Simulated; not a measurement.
The cell is COD entry 1537613, as deposited and not checked against the literature; nothing was relaxed.

Below is the log of a run of the program.

```
La: projections on atomic orbitals take those of the free atom [Kr 4d10] 4f0 5s2 5p6 5d1 6s2, of charge +0.00 (hamiltonian.pseudopotentials.projection_atoms); the dataset's partial waves leave at most 1.9e-5 of an orbital's norm unspanned inside its sphere
Sb, La: output.efg is read without spin–orbit coupling, which moves field gradients at and beside such atoms by some per cent and up to a factor of two; PAW files take it under magnetization.noncollinear and magnetization.spin_orbit
Engine: dft
Pseudopotentials: kind: paw
Pseudopotential: La, paw, valence charge 11, recommended cutoff 420 eV (normal)
Pseudopotential: Sb, paw, valence charge 15, recommended cutoff 420 eV (normal)
Functional definition: PBE
  parameter kappa = 0.804
  parameter beta = 0.06672455060314922
  exchange = pbe_x(kappa = kappa, mu = beta*pi^2/3)
  correlation = pbe_c(beta = beta)
Crystal: 2 atoms, lattice volume = 68.340 Å³
Basis set: ecut = 420 eV, 1363 PW (Γ), exchange–correlation on 64×64×64 points (8 copies of the dense FFT grid, shifted against one another)
Bands: 17, of which v1, the nominal top of the filled ones, is band 13 counted from 1 (12 counted from 0)
Symmetry: 48 space group operations
Space group: Fm-3m (ITA 225), of the structure as read, at distance tolerance 4.1e-5 Å
k-points: 47 of 1000
Non-local potential: La, projectors of the file, l = 0: 3, l = 1: 2, l = 2: 2, l = 3: 3
Non-local potential: Sb, projectors of the file, l = 0: 2, l = 1: 2, l = 2: 2, l = 3: 2
PAW form: soft (Blöchl's): semilocal exchange-correlation on the pseudo side does not see the compensation charge
PAW one-centre angular grid: La, 590 points (default); XC on 64 Gauss nodes
PAW one-centre angular grid: Sb, 590 points (default); XC on 64 Gauss nodes
Initial density: superposition of atomic densities (neutral atoms: chi_scale 0, normalization atom), corrected by the library's trained network
Initial wavefunctions: pseudopotential atomic-orbital guess
Functional: x = pbe(κ = 0.804, μ = 0.2195149727645171), c = pbe(β = 0.06672455060314922)
SCF iter   1: F=—  HF=-12737.130568 eV  |F-HF|=—  |Δ(HF+E_count)|=         —  Δρ=1.41e-3  dr2=2.77e-3  ethr=1.77e-3  ⟨swp⟩=5.4  Hψ=3589  notcnv=0
preconditioner: auto → none  [insulator: Δε(μ)=0.149 eV  Ē_g=10.635 eV  σ=0.050 eV  W_gap=0.51  n_scr=14 (ndim 8)  ℏωp=16.8 eV  f_vac=0.000  D(μ)=0.20/eV (n_scr^D=0)  ε∞_Penn≈3.5]
SCF iter   2: F=—  HF=-12737.129397 eV  |F-HF|=—  |Δ(HF+E_count)|=   1.17e-3  Δρ=1.02e-3  dr2=1.45e-3  ethr=1.07e-5  ⟨swp⟩=2.8  Hψ=2149  notcnv=0
SCF iter   3: F=—  HF=-12737.128981 eV  |F-HF|=—  |Δ(HF+E_count)|=   4.15e-4  Δρ=3.84e-4  dr2=7.10e-5  ethr=5.57e-6  ⟨swp⟩=2.8  Hψ=1507  notcnv=0
SCF iter   4: F=—  HF=-12737.129053 eV  |F-HF|=—  |Δ(HF+E_count)|=   7.17e-5  Δρ=1.81e-4  dr2=4.01e-5  ethr=2.73e-7  ⟨swp⟩=2.6  Hψ=1690  notcnv=0
SCF iter   5: F=—  HF=-12737.129038 eV  |F-HF|=—  |Δ(HF+E_count)|=   1.47e-5  Δρ=5.14e-5  dr2=3.66e-6  ethr=1.54e-7  ⟨swp⟩=2.0  Hψ=1360  notcnv=0
SCF iter   6: F=—  HF=-12737.129037 eV  |F-HF|=—  |Δ(HF+E_count)|=   1.05e-6  Δρ=1.79e-5  dr2=2.96e-7  ethr=1.41e-8  ⟨swp⟩=2.1  Hψ=1162  notcnv=0
SCF iter   7: F=-12737.129037 eV  HF=-12737.129037 eV  |F-HF|=5.72e-8  |Δ(HF+E_count)|=   7.84e-8  Δρ=7.74e-6  dr2=5.82e-8  ethr=3.85e-10  ⟨swp⟩=5.9  Hψ=3616  notcnv=0
SCF 1 converged in 7 iterations: F = -12737.129037 eV  dr2 = 5.82e-8
  greatest PAW one-centre occupation: 0.995 electrons in one spin orbital (limit 2), on the Sb atom at site 1 (counted from 0), in its partial waves of l = 2
NSCF: frozen V_eff on 57 k-points
SCF converged after 7 iterations
Free energy (F): -12737.129037 eV
Harris-Foulkes:  -12737.129037 eV  (|F-HF|=5.72e-8)
Internal energy: -12737.127295 eV  (E = F + TS)
E sigma→0 (E₀):  -12737.128166 eV
Entropy (-TS):   -0.001743 eV (-0.871 meV/atom)
Fermi energy:    9.651663 eV
--- Per-component energies (eV) ---
  E_band       = -213.092036
  E_kinetic    = 399.467262
  E_local      = -2064.327668  (includes V_loc(G=0)·N_el)
  E_nonlocal   = 459.010428
  E_hartree    = 899.106930
  E_xc         = -278.006346
  E_vxc        = -244.178880  (∫ρ·V_xc dr)
  E_paw        = -9993.569149  (= ΣΔE_a)
  E_vpaw       = -561.266489  (= ΣTr[D̂ρ^β])
  E_aug_tail   = -0.000002  (compensation charges beyond the density's cutoff)
  E_ewald      = -2158.808750
  E_smearing   = -0.001743  (= −TS)
  E_closure    = 0.000000  (closes the sum)
  Σ components = -12737.129037   (vs F -12737.129037, Δ=0.00e0)
--- Forces (eV/Å), atoms counted from 1 ---
  atom   1  La    -0.00000000     0.00000000     0.00000000
  atom   2  Sb     0.00000000    -0.00000000    -0.00000000
  max |Σ_I F_I| component: 8.18e-29 eV/Å
--- Stress (GPa, compression-positive) ---
        1.498895      -0.000000       0.000000
        0.000000       1.498895       0.000000
        0.000000      -0.000000       1.498895
  P = ⅓ Tr σ = 1.4989 GPa (14.989 kbar)
--- PAW observables at the nuclei: V_zz in 10²¹ V/m², potentials from the cell's mean, atoms counted from 1 ---
  atom   1  La V_zz =    -0.000000   η = 0.0000   by run symmetry: forbidden
            electrostatic potential = -9874.728207 V   contact ρ = 2247068.819601 e/Å³
  atom   2  Sb V_zz =    +0.000000   η = 0.0000   by run symmetry: forbidden
            electrostatic potential = -8411.255236 V   contact ρ = 1350060.403973 e/Å³
--- Band table (eV; the first three rows and the last of 47) ---
  k-point 0: bands = ["-22.8655", "-18.0028", "-18.0028", "-17.9748", "-17.9748", "-17.9748", "-6.4840", "-6.4840", "-6.4840", "0.7071", "9.8491", "9.8491", "9.8491", "10.9376", "10.9376", "10.9376", "11.5731"]
  k-point 1: bands = ["-22.8638", "-18.0029", "-18.0029", "-17.9747", "-17.9746", "-17.9746", "-6.5189", "-6.4845", "-6.4845", "0.8149", "9.3072", "9.5132", "9.5132", "10.9758", "11.0547", "11.0547", "11.6745"]
  k-point 2: bands = ["-22.8592", "-18.0034", "-18.0034", "-17.9745", "-17.9742", "-17.9742", "-6.6077", "-6.4857", "-6.4857", "1.1087", "8.3164", "8.9318", "8.9318", "11.0200", "11.3045", "11.3045", "11.8087"]
  k-point 46: bands = ["-22.8446", "-18.0031", "-17.9962", "-17.9743", "-17.9731", "-17.9717", "-6.6781", "-6.6327", "-6.5931", "1.5388", "8.0105", "8.1992", "8.3764", "11.0478", "11.5458", "11.7765", "11.7951"]
--- Löwdin populations: 2 sites ---
  site symbol       q [e]
     0     La     10.7040
     1     Sb     15.2666
  spilling = 0.001133 (of n_electrons = 26.000000)
--- Bader charges: 2 sites ---
  site symbol  charge [e]  shift [e]
     0     La      1.4743     0.0000
     1     Sb     -1.4743     0.0000
  estimated error of the sums over rays = 4.5e-4 e
```

The cell and starting positions:

```
CELL_PARAMETERS angstrom
0.00000 3.24500 3.24500
3.24500 0.00000 3.24500
3.24500 3.24500 0.00000
ATOMIC_POSITIONS crystal
La 0.00000 0.00000 0.00000
Sb 0.50000 0.50000 0.50000
```

Parts of the input that the log doesn't repeat:

```yaml
  band_path:
    path:
      - [0.0, 0.0, 0.0]
      - [0.5, 0.0, 0.5]
      - [0.625, 0.25, 0.625]
      - [0.375, 0.375, 0.75]
      - [0.0, 0.0, 0.0]
      - [0.5, 0.5, 0.5]
      - [0.5, 0.25, 0.75]
      - [0.5, 0.0, 0.5]
    npoints: 8
output:
  forces: true
  stress: true
  eigenvalues: true
  efg: { contact_densities: true }
  populations: true
  bader: true
  dos: { projected: true, de: 0.2, e_range: [-14, 8] }
```

Question: Write the input that produced this log.

Answer: 
```yaml
crystal:
  lattice:
    - [0.0, 3.245, 3.245]
    - [3.245, 0.0, 3.245]
    - [3.245, 3.245, 0.0]
  atoms:
    - { symbol: La, position: [0.0, 0.0, 0.0] }
    - { symbol: Sb, position: [0.5, 0.5, 0.5] }
kpoints:
  mp_grid: { grid: [10, 10, 10] }
  band_path:
    path:
      - [0.0, 0.0, 0.0]
      - [0.5, 0.0, 0.5]
      - [0.625, 0.25, 0.625]
      - [0.375, 0.375, 0.75]
      - [0.0, 0.0, 0.0]
      - [0.5, 0.5, 0.5]
      - [0.5, 0.25, 0.75]
      - [0.5, 0.0, 0.5]
    npoints: 8
scf:
  occupations: { method: fermi_dirac, width: 0.05 }
hamiltonian:
  xc: pbe
  pseudopotentials: { kind: paw }
output:
  forces: true
  stress: true
  eigenvalues: true
  efg: { contact_densities: true }
  populations: true
  bader: true
  dos: { projected: true, de: 0.2, e_range: [-14, 8] }
```
This is the input that was run; digits and keys that the log doesn't show could differ in an equivalent one.

The run behind this (2 atoms in its input) took 23 s of wall time on one thread (processor not recorded). The program was a development build.
